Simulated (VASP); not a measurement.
# CeH2 (Fm-3m) in VASP: a series of runs, part 5 of 9

VASP 6.6.1.

### 43 Equation of state, PBE, collinear spin, ferromagnetic start, 14.99 Å³/atom

INCAR

```
PREC = Accurate
ENCUT = 450
EDIFF = 1E-6
ISMEAR = 0
SIGMA = 0.01
LREAL = False
LASPH = True
NELM = 100
ALGO = Normal
ISIF = 2
LWAVE = False
LCHARG = False
ISPIN = 2
MAGMOM = 1 0 0
LORBIT = 11
LMAXMIX = 6
GGA = PE
ADDGRID = False
```

KPOINTS

```
regular mesh
0
Gamma
  4 4 4
```

POSCAR

```
CeH2
1.0
    0.0000000000      2.8226750672      2.8226750672
    2.8226750672      0.0000000000      2.8226750672
    2.8226750672      2.8226750672      0.0000000000
Ce H
1 2
Direct
    0.0000000000      0.0000000000      0.0000000000
    0.7500000000      0.7500000000      0.7500000000
    0.2500000000      0.2500000000      0.2500000000
```

Started as:

```sh
cat potpaw_PBE.64/Ce/POTCAR potpaw_PBE.64/H/POTCAR > POTCAR
mpirun -np 1 vasp_std > vasp.out
```

It took 9.4 s on 1 thread of Intel Xeon 6975P-C (Granite Rapids), shared host; peak memory 0.17 GiB.

The run converged, but some of its settings lie outside the range that counts as converged, so its numbers aren't taken as properties of the crystal.

Results:

```
Free energy                                           : -14.1545 eV
Pressure                                              : -5.5 GPa
Band gap on the k mesh                                : none (metal or under the smearing width)
Net moment                                            : 0.97 μB per cell
Site moments                                          : Ce +0.85; H -0.01 μB
Valence electrons inside the program's atomic spheres : Ce 9.49; H 0.54
```

Caveat: the k mesh is coarse (spacing up to 0.48 Å⁻¹), so the values aren't converged; the magnetic or orbital state may not be the lowest; spin-orbit coupling is left out, which moves the levels of the heavy elements; without U or exact exchange the f levels are misplaced, which can close gaps and shift moments and volumes.

### 44 Equation of state, PBE, collinear spin, ferromagnetic start, 14.12 Å³/atom

INCAR, as its differences from that of step 43:

```diff
@@ -1,2 +1,2 @@
-PREC = Accurate
+PREC = Low
 ENCUT = 450
@@ -4,3 +4,3 @@
 ISMEAR = 0
-SIGMA = 0.01
+SIGMA = 0.05
 LREAL = False
```

KPOINTS is that of step 43.

POSCAR

```
CeH2
1.0
    0.0000000000      2.7667657464      2.7667657464
    2.7667657464      0.0000000000      2.7667657464
    2.7667657464      2.7667657464      0.0000000000
Ce H
1 2
Direct
    0.0000000000      0.0000000000      0.0000000000
    0.7500000000      0.7500000000      0.7500000000
    0.2500000000      0.2500000000      0.2500000000
```

Started as:

```sh
cat potpaw_PBE.64/Ce/POTCAR potpaw_PBE.64/H/POTCAR > POTCAR
mpirun -np 1 vasp_std > vasp.out
```

Wall time 6.9 s (1 thread of Intel Xeon 6975P-C (Granite Rapids), shared host); peak memory 0.12 GiB.

These settings aren't checked as converged: the numbers below hold their error.

Results:

```
Free energy                                           : -14.2255 eV
Pressure                                              : -2.4 GPa
Band gap on the k mesh                                : none (metal or under the smearing width)
Net moment                                            : 0.97 μB per cell
Site moments                                          : Ce +0.84; H -0.01 μB
Valence electrons inside the program's atomic spheres : Ce 9.54; H 0.55
```

Caveat: the k mesh is coarse (spacing up to 0.49 Å⁻¹), so the values aren't converged; the magnetic or orbital state may not be the lowest; spin-orbit coupling is left out, which moves the levels of the heavy elements; without U or exact exchange the f levels are misplaced, which can close gaps and shift moments and volumes.

### 45 Equation of state, PBE, collinear spin, ferromagnetic start, 14.99 Å³/atom

INCAR is that of step 44.

KPOINTS is that of step 44.

POSCAR

```
CeH2
1.0
    0.0000000000      2.8226750672      2.8226750672
    2.8226750672      0.0000000000      2.8226750672
    2.8226750672      2.8226750672      0.0000000000
Ce H
1 2
Direct
    0.0000000000      0.0000000000      0.0000000000
    0.7500000000      0.7500000000      0.7500000000
    0.2500000000      0.2500000000      0.2500000000
```

Potentials or basis: VASP PAW PBE potentials, release 64 (Ce, H).

Started as:

```sh
cat potpaw_PBE.64/Ce/POTCAR potpaw_PBE.64/H/POTCAR > POTCAR
mpirun -np 1 vasp_std > vasp.out
```

It took 6.4 s on 1 thread of Intel Xeon 6975P-C (Granite Rapids), shared host; peak memory 0.12 GiB.

The run converged, but some of its settings lie outside the range that counts as converged, so its numbers aren't taken as properties of the crystal.

What came out:

```
Free energy                                           : -14.1669 eV
Pressure                                              : -5.5 GPa
Band gap on the k mesh                                : none (metal or under the smearing width)
Net moment                                            : 0.97 μB per cell
Site moments                                          : Ce +0.86; H -0.01 μB
Valence electrons inside the program's atomic spheres : Ce 9.50; H 0.54
```

Caveat: the k mesh is coarse (spacing up to 0.48 Å⁻¹), so the values aren't converged; the magnetic or orbital state may not be the lowest; spin-orbit coupling is left out, which moves the levels of the heavy elements; without U or exact exchange the f levels are misplaced, which can close gaps and shift moments and volumes.

### 46 Equation of state, PBE, collinear spin, ferromagnetic start, 14.12 Å³/atom

INCAR, as its differences from that of step 45:

```diff
@@ -1,2 +1,2 @@
-PREC = Low
+PREC = Normal
 ENCUT = 450
```

KPOINTS is that of step 45.

POSCAR

```
CeH2
1.0
    0.0000000000      2.7667657464      2.7667657464
    2.7667657464      0.0000000000      2.7667657464
    2.7667657464      2.7667657464      0.0000000000
Ce H
1 2
Direct
    0.0000000000      0.0000000000      0.0000000000
    0.7500000000      0.7500000000      0.7500000000
    0.2500000000      0.2500000000      0.2500000000
```

Started as:

```sh
cat potpaw_PBE.64/Ce/POTCAR potpaw_PBE.64/H/POTCAR > POTCAR
mpirun -np 1 vasp_std > vasp.out
```

Run time: 6.9 s. Hardware: 1 thread of Intel Xeon 6975P-C (Granite Rapids), shared host; peak memory 0.13 GiB.

The run converged, but some of its settings lie outside the range that counts as converged, so its numbers aren't taken as properties of the crystal.

Results:

| Property | Result |
| --- | --- |
| Free energy | -14.2254 eV |
| Pressure | -2.4 GPa |
| Band gap on the k mesh | none (metal or under the smearing width) |
| Net moment | 0.97 μB per cell |
| Site moments | Ce +0.84; H -0.01 μB |
| Valence electrons inside the program's atomic spheres | Ce 9.54; H 0.55 |

Caveat: the k mesh is coarse (spacing up to 0.49 Å⁻¹), so the values aren't converged; the magnetic or orbital state may not be the lowest; spin-orbit coupling is left out, which moves the levels of the heavy elements; without U or exact exchange the f levels are misplaced, which can close gaps and shift moments and volumes.

### 47 Equation of state, PBE, collinear spin, ferromagnetic start, 14.99 Å³/atom

INCAR is that of step 46.

KPOINTS is that of step 46.

POSCAR

```
CeH2
1.0
    0.0000000000      2.8226750672      2.8226750672
    2.8226750672      0.0000000000      2.8226750672
    2.8226750672      2.8226750672      0.0000000000
Ce H
1 2
Direct
    0.0000000000      0.0000000000      0.0000000000
    0.7500000000      0.7500000000      0.7500000000
    0.2500000000      0.2500000000      0.2500000000
```

Started as:

```sh
cat potpaw_PBE.64/Ce/POTCAR potpaw_PBE.64/H/POTCAR > POTCAR
mpirun -np 1 vasp_std > vasp.out
```

Wall time 7.3 s (1 thread of Intel Xeon 6975P-C (Granite Rapids), shared host); peak memory 0.15 GiB.

These settings aren't checked as converged: the numbers below hold their error.

What came out:

```yaml
Free_energy: -14.1669 eV
Pressure: -5.5 GPa
Band_gap_on_the_k_mesh: none (metal or under the smearing width)
Net_moment: 0.97 μB per cell
Site_moments: Ce +0.86; H -0.01 μB
Valence_electrons_inside_the_program's_atomic_spheres: Ce 9.50; H 0.54
```

Caveat: the k mesh is coarse (spacing up to 0.48 Å⁻¹), so the values aren't converged; the magnetic or orbital state may not be the lowest; spin-orbit coupling is left out, which moves the levels of the heavy elements; without U or exact exchange the f levels are misplaced, which can close gaps and shift moments and volumes.

### 48 Equation of state, PBE, collinear spin, ferromagnetic start, 14.12 Å³/atom

INCAR, as its differences from that of step 47:

```diff
@@ -1,2 +1,2 @@
-PREC = Normal
+PREC = Accurate
 ENCUT = 450
@@ -5,3 +5,3 @@
 SIGMA = 0.05
-LREAL = False
+LREAL = Auto
 LASPH = True
```

KPOINTS is that of step 47.

POSCAR

```
CeH2
1.0
    0.0000000000      2.7667657464      2.7667657464
    2.7667657464      0.0000000000      2.7667657464
    2.7667657464      2.7667657464      0.0000000000
Ce H
1 2
Direct
    0.0000000000      0.0000000000      0.0000000000
    0.7500000000      0.7500000000      0.7500000000
    0.2500000000      0.2500000000      0.2500000000
```

Potentials or basis: VASP PAW PBE potentials, release 64 (Ce, H).

Started as:

```sh
cat potpaw_PBE.64/Ce/POTCAR potpaw_PBE.64/H/POTCAR > POTCAR
mpirun -np 1 vasp_std > vasp.out
```

Run time: 16 s. Hardware: 1 thread of Intel Xeon 6975P-C (Granite Rapids), shared host; peak memory 0.17 GiB.

The run converged, but some of its settings lie outside the range that counts as converged, so its numbers aren't taken as properties of the crystal.

What came out:

| Property | Result |
| --- | --- |
| Free energy | -14.2252 eV |
| Pressure | -2.4 GPa |
| Band gap on the k mesh | none (metal or under the smearing width) |
| Net moment | 0.97 μB per cell |
| Site moments | Ce +0.84; H -0.01 μB |
| Valence electrons inside the program's atomic spheres | Ce 9.54; H 0.55 |

Caveat: the k mesh is coarse (spacing up to 0.49 Å⁻¹), so the values aren't converged; the magnetic or orbital state may not be the lowest; spin-orbit coupling is left out, which moves the levels of the heavy elements; without U or exact exchange the f levels are misplaced, which can close gaps and shift moments and volumes.

### 49 Equation of state, PBE, collinear spin, ferromagnetic start, 14.99 Å³/atom

INCAR is that of step 48.

KPOINTS is that of step 48.

POSCAR

```
CeH2
1.0
    0.0000000000      2.8226750672      2.8226750672
    2.8226750672      0.0000000000      2.8226750672
    2.8226750672      2.8226750672      0.0000000000
Ce H
1 2
Direct
    0.0000000000      0.0000000000      0.0000000000
    0.7500000000      0.7500000000      0.7500000000
    0.2500000000      0.2500000000      0.2500000000
```

Started as:

```sh
cat potpaw_PBE.64/Ce/POTCAR potpaw_PBE.64/H/POTCAR > POTCAR
mpirun -np 1 vasp_std > vasp.out
```

Wall time 16 s (1 thread of Intel Xeon 6975P-C (Granite Rapids), shared host); peak memory 0.18 GiB.

The run converged, but some of its settings lie outside the range that counts as converged, so its numbers aren't taken as properties of the crystal.

What came out:

| Quantity | Value |
| --- | --- |
| Free energy | -14.1668 eV |
| Pressure | -5.5 GPa |
| Band gap on the k mesh | none (metal or under the smearing width) |
| Net moment | 0.97 μB per cell |
| Site moments | Ce +0.86; H -0.01 μB |
| Valence electrons inside the program's atomic spheres | Ce 9.50; H 0.54 |

Caveat: the k mesh is coarse (spacing up to 0.48 Å⁻¹), so the values aren't converged; the magnetic or orbital state may not be the lowest; spin-orbit coupling is left out, which moves the levels of the heavy elements; without U or exact exchange the f levels are misplaced, which can close gaps and shift moments and volumes.

### 50 Equation of state, PBE, collinear spin, ferromagnetic start, 14.12 Å³/atom

INCAR, as its differences from that of step 49:

```diff
@@ -2,6 +2,6 @@
 ENCUT = 450
-EDIFF = 1E-6
+EDIFF = 0.01
 ISMEAR = 0
 SIGMA = 0.05
-LREAL = Auto
+LREAL = False
 LASPH = True
```

KPOINTS is that of step 49.

POSCAR

```
CeH2
1.0
    0.0000000000      2.7667657464      2.7667657464
    2.7667657464      0.0000000000      2.7667657464
    2.7667657464      2.7667657464      0.0000000000
Ce H
1 2
Direct
    0.0000000000      0.0000000000      0.0000000000
    0.7500000000      0.7500000000      0.7500000000
    0.2500000000      0.2500000000      0.2500000000
```

Started as:

```sh
cat potpaw_PBE.64/Ce/POTCAR potpaw_PBE.64/H/POTCAR > POTCAR
mpirun -np 1 vasp_std > vasp.out
```

Wall time 6.1 s (1 thread of Intel Xeon 6975P-C (Granite Rapids), shared host); peak memory 0.18 GiB.

The run converged, but some of its settings lie outside the range that counts as converged, so its numbers aren't taken as properties of the crystal.

Results:

```yaml
Free_energy: -14.2297 eV
Pressure: -14.1 GPa
Band_gap_on_the_k_mesh: none (metal or under the smearing width)
Net_moment: 1.04 μB per cell
Site_moments: Ce +0.79; H -0.01 μB
Valence_electrons_inside_the_program's_atomic_spheres: Ce 9.50; H 0.55
```

Caveat: the k mesh is coarse (spacing up to 0.49 Å⁻¹), so the values aren't converged; the magnetic or orbital state may not be the lowest; spin-orbit coupling is left out, which moves the levels of the heavy elements; without U or exact exchange the f levels are misplaced, which can close gaps and shift moments and volumes.

### 51 Equation of state, PBE, collinear spin, ferromagnetic start, 14.99 Å³/atom

INCAR is that of step 50.

KPOINTS is that of step 50.

POSCAR

```
CeH2
1.0
    0.0000000000      2.8226750672      2.8226750672
    2.8226750672      0.0000000000      2.8226750672
    2.8226750672      2.8226750672      0.0000000000
Ce H
1 2
Direct
    0.0000000000      0.0000000000      0.0000000000
    0.7500000000      0.7500000000      0.7500000000
    0.2500000000      0.2500000000      0.2500000000
```

Potentials or basis: VASP PAW PBE potentials, release 64 (Ce, H).

Started as:

```sh
cat potpaw_PBE.64/Ce/POTCAR potpaw_PBE.64/H/POTCAR > POTCAR
mpirun -np 1 vasp_std > vasp.out
```

Run time: 6.4 s. Hardware: 1 thread of Intel Xeon 6975P-C (Granite Rapids), shared host; peak memory 0.18 GiB.

These settings aren't checked as converged: the numbers below hold their error.

Results:

| Item | Value |
| --- | --- |
| Free energy | -14.1665 eV |
| Pressure | -8.2 GPa |
| Band gap on the k mesh | none (metal or under the smearing width) |
| Net moment | 1.01 μB per cell |
| Site moments | Ce +0.85; H -0.01 μB |
| Valence electrons inside the program's atomic spheres | Ce 9.49; H 0.54 |

Caveat: the k mesh is coarse (spacing up to 0.48 Å⁻¹), so the values aren't converged; the magnetic or orbital state may not be the lowest; spin-orbit coupling is left out, which moves the levels of the heavy elements; without U or exact exchange the f levels are misplaced, which can close gaps and shift moments and volumes.

### 52 Equation of state, PBE, collinear spin, ferromagnetic start, 14.12 Å³/atom

INCAR, as its differences from that of step 51:

```diff
@@ -2,3 +2,3 @@
 ENCUT = 450
-EDIFF = 0.01
+EDIFF = 0.001
 ISMEAR = 0
```

KPOINTS is that of step 51.

POSCAR

```
CeH2
1.0
    0.0000000000      2.7667657464      2.7667657464
    2.7667657464      0.0000000000      2.7667657464
    2.7667657464      2.7667657464      0.0000000000
Ce H
1 2
Direct
    0.0000000000      0.0000000000      0.0000000000
    0.7500000000      0.7500000000      0.7500000000
    0.2500000000      0.2500000000      0.2500000000
```

Started as:

```sh
cat potpaw_PBE.64/Ce/POTCAR potpaw_PBE.64/H/POTCAR > POTCAR
mpirun -np 1 vasp_std > vasp.out
```

Wall time 7.4 s (1 thread of Intel Xeon 6975P-C (Granite Rapids), shared host); peak memory 0.18 GiB.

These settings aren't checked as converged: the numbers below hold their error.

Results:

* Free energy: -14.2258 eV
* Pressure: -2.4 GPa
* Band gap on the k mesh: none (metal or under the smearing width)
* Net moment: 0.98 μB per cell
* Site moments: Ce +0.84; H -0.00 μB
* Valence electrons inside the program's atomic spheres: Ce 9.54; H 0.55

Caveat: the k mesh is coarse (spacing up to 0.49 Å⁻¹), so the values aren't converged; the magnetic or orbital state may not be the lowest; spin-orbit coupling is left out, which moves the levels of the heavy elements; without U or exact exchange the f levels are misplaced, which can close gaps and shift moments and volumes.

### 53 Equation of state, PBE, collinear spin, ferromagnetic start, 14.99 Å³/atom

INCAR is that of step 52.

KPOINTS is that of step 52.

POSCAR

```
CeH2
1.0
    0.0000000000      2.8226750672      2.8226750672
    2.8226750672      0.0000000000      2.8226750672
    2.8226750672      2.8226750672      0.0000000000
Ce H
1 2
Direct
    0.0000000000      0.0000000000      0.0000000000
    0.7500000000      0.7500000000      0.7500000000
    0.2500000000      0.2500000000      0.2500000000
```

Started as:

```sh
cat potpaw_PBE.64/Ce/POTCAR potpaw_PBE.64/H/POTCAR > POTCAR
mpirun -np 1 vasp_std > vasp.out
```

Wall time 7.1 s (1 thread of Intel Xeon 6975P-C (Granite Rapids), shared host); peak memory 0.18 GiB.

The run converged, but some of its settings lie outside the range that counts as converged, so its numbers aren't taken as properties of the crystal.

What came out:

* Free energy: -14.1670 eV
* Pressure: -4.2 GPa
* Band gap on the k mesh: none (metal or under the smearing width)
* Net moment: 0.94 μB per cell
* Site moments: Ce +0.86; H -0.00 μB
* Valence electrons inside the program's atomic spheres: Ce 9.50; H 0.54

Caveat: the k mesh is coarse (spacing up to 0.48 Å⁻¹), so the values aren't converged; the magnetic or orbital state may not be the lowest; spin-orbit coupling is left out, which moves the levels of the heavy elements; without U or exact exchange the f levels are misplaced, which can close gaps and shift moments and volumes.

### 54 Equation of state, PBE, collinear spin, ferromagnetic start, 14.12 Å³/atom

INCAR, as its differences from that of step 53:

```diff
@@ -2,3 +2,3 @@
 ENCUT = 450
-EDIFF = 0.001
+EDIFF = 1E-4
 ISMEAR = 0
```

KPOINTS is that of step 53.

POSCAR

```
CeH2
1.0
    0.0000000000      2.7667657464      2.7667657464
    2.7667657464      0.0000000000      2.7667657464
    2.7667657464      2.7667657464      0.0000000000
Ce H
1 2
Direct
    0.0000000000      0.0000000000      0.0000000000
    0.7500000000      0.7500000000      0.7500000000
    0.2500000000      0.2500000000      0.2500000000
```

Potentials or basis: VASP PAW PBE potentials, release 64 (Ce, H).

Started as:

```sh
cat potpaw_PBE.64/Ce/POTCAR potpaw_PBE.64/H/POTCAR > POTCAR
mpirun -np 1 vasp_std > vasp.out
```

It took 9.3 s on 1 thread of Intel Xeon 6975P-C (Granite Rapids), shared host; peak memory 0.17 GiB.

The run converged, but some of its settings lie outside the range that counts as converged, so its numbers aren't taken as properties of the crystal.

What came out:

| Item | Value |
| --- | --- |
| Free energy | -14.2253 eV |
| Pressure | -2.3 GPa |
| Band gap on the k mesh | none (metal or under the smearing width) |
| Net moment | 0.96 μB per cell |
| Site moments | Ce +0.84; H -0.01 μB |
| Valence electrons inside the program's atomic spheres | Ce 9.54; H 0.55 |

Caveat: the k mesh is coarse (spacing up to 0.49 Å⁻¹), so the values aren't converged; the magnetic or orbital state may not be the lowest; spin-orbit coupling is left out, which moves the levels of the heavy elements; without U or exact exchange the f levels are misplaced, which can close gaps and shift moments and volumes.

(Continued in part 6 of 9.)
